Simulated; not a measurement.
Debugging a comparison of functionals at one structure of Gd, space group Fm-3m (the DFT code, driven from Python).

The script reads `POSCAR`:
```text
Gd
1.0
   0.00000000    2.58581909    2.58581909
   2.58581909    0.00000000    2.58581909
   2.58581909    2.58581909    0.00000000
Gd
1
Direct
   0.00000000    0.00000000    0.00000000
```

`gd_xc.py`
```python
"""One structure of Gd under several functionals."""

import csv

import dft as az
from ase.io import read

params = {
    "ecut": 510,
    "occupations": "cold",
    "sigma": 0.05,
}


def main() -> None:
    atoms = read("POSCAR", format="vasp")
    system = az.Crystal.from_ase(atoms).moments(Gd=4.9)

    calc = (
        system.calculation()
        .spin(az.SpinTreatment.COLLINEAR)
        .basis(params["ecut"])
        .kpoints(7)
        .occupations(params["occupations"], width=params["sigma"])
        .pseudopotentials("paw")
        .stress()
    )

    row = []
    for value in ["blyp", "pbesol", "lda"]:
        summary = calc.functional(value).run().report
        rows.append((value, summary["free_energy_ev"] / len(summary["lattice"]["sites"]), summary["n_iterations"], sum(summary["stress_gpa"][i][i] for i in range(3)) / 3, summary["magnetization_mub"], summary["n_kpoints"]))

    with open("xc.csv", "w", newline="") as handle:
        writer = csv.writer(handle)
        writer.writerow(["functional", "F/atom (eV)", "iterations", "P (GPa)", "moment (muB)", "k-points"])
        writer.writerows([round(v, 5) if isinstance(v, float) else v for v in row] for row in rows)
    print(open("xc.csv").read())


if __name__ == "__main__":
    main()
```

```console
$ python gd_xc.py
DeckWarning: where an SCF of this run starts from atoms to list the orders of its open shells, Gd (site 0, from 0) starts with 6.64 μB on its 4f shell, in the place of the 4.90 μB that the deck gives it: an open f shell starts with all that it can hold by Hund's first rule. To start from spheres of the given moment, type scf.initial_density.shell_occupations: []
Traceback (most recent call last):
  File "gd_xc.py", line 42, in <module>
    main()
    ~~~~^^
  File "gd_xc.py", line 32, in main
    rows.append((value, summary["free_energy_ev"] / len(summary["lattice"]["sites"]), summary["n_iterations"], sum(summary["stress_gpa"][i][i] for i in range(3)) / 3, summary["magnetization_mub"], summary["n_kpoints"]))
    ^^^^
NameError: name 'rows' is not defined. Did you mean: 'row'?
$ echo $?
1
```
(Warnings from the package without file and line.)

Why does it end like this?

The fault: a variable's name is misspelt. The correction:

Script `gd_xc.py`:
```python
"""One structure of Gd under several functionals."""

import csv

import dft as az
from ase.io import read

params = {
    "ecut": 510,
    "occupations": "cold",
    "sigma": 0.05,
}


def main() -> None:
    atoms = read("POSCAR", format="vasp")
    system = az.Crystal.from_ase(atoms).moments(Gd=4.9)

    calc = (
        system.calculation()
        .spin(az.SpinTreatment.COLLINEAR)
        .basis(params["ecut"])
        .kpoints(7)
        .occupations(params["occupations"], width=params["sigma"])
        .pseudopotentials("paw")
        .stress()
    )

    rows = []
    for value in ["blyp", "pbesol", "lda"]:
        summary = calc.functional(value).run().report
        rows.append((value, summary["free_energy_ev"] / len(summary["lattice"]["sites"]), summary["n_iterations"], sum(summary["stress_gpa"][i][i] for i in range(3)) / 3, summary["magnetization_mub"], summary["n_kpoints"]))

    with open("xc.csv", "w", newline="") as handle:
        writer = csv.writer(handle)
        writer.writerow(["functional", "F/atom (eV)", "iterations", "P (GPa)", "moment (muB)", "k-points"])
        writer.writerows([round(v, 5) if isinstance(v, float) else v for v in row] for row in rows)
    print(open("xc.csv").read())


if __name__ == "__main__":
    main()
```

With that change:

Running `python gd_xc.py` prints:
```text
DeckWarning: where an SCF of this run starts from atoms to list the orders of its open shells, Gd (site 0, from 0) starts with 6.64 μB on its 4f shell, in the place of the 4.90 μB that the deck gives [...]
functional,F/atom (eV),iterations,P (GPa),moment (muB),k-points
blyp,-9353.33103,12,-0.62649,7.19317,20
pbesol,-9227.8857,14,-3.77056,7.32972,20
lda,-9126.71025,11,-5.71666,7.19565,20
```
(Warnings from the package without file and line, shortened.)

Notes:
- Open f shells: without a Hubbard U, without spin-orbit coupling; the state reached hangs on the start and needn't be the lowest.
- BLYP can be off by several per cent in the lattices of metals, and by several GPa in the pressure at a fixed cell.
- For a metal this k-point mesh is coarse: on a finer one energies can move by several to tens of meV an atom and pressures by half a GPa or more, differences at one mesh by less.
- The overall sign of a collinear moment is arbitrary, and semilocal functionals can give small moments to compounds that are paramagnetic.
- Pressure is positive in compression.
- This isn't the structure that Gd takes at ambient conditions.
- Total energies of different functionals can't be compared; pressures, moments and gaps at this one structure can.
- Run time: 16 s on 1 thread of AMD EPYC 7R43 64-Core Processor (Zen 3), on a shared host, peak memory 0.49 GiB.
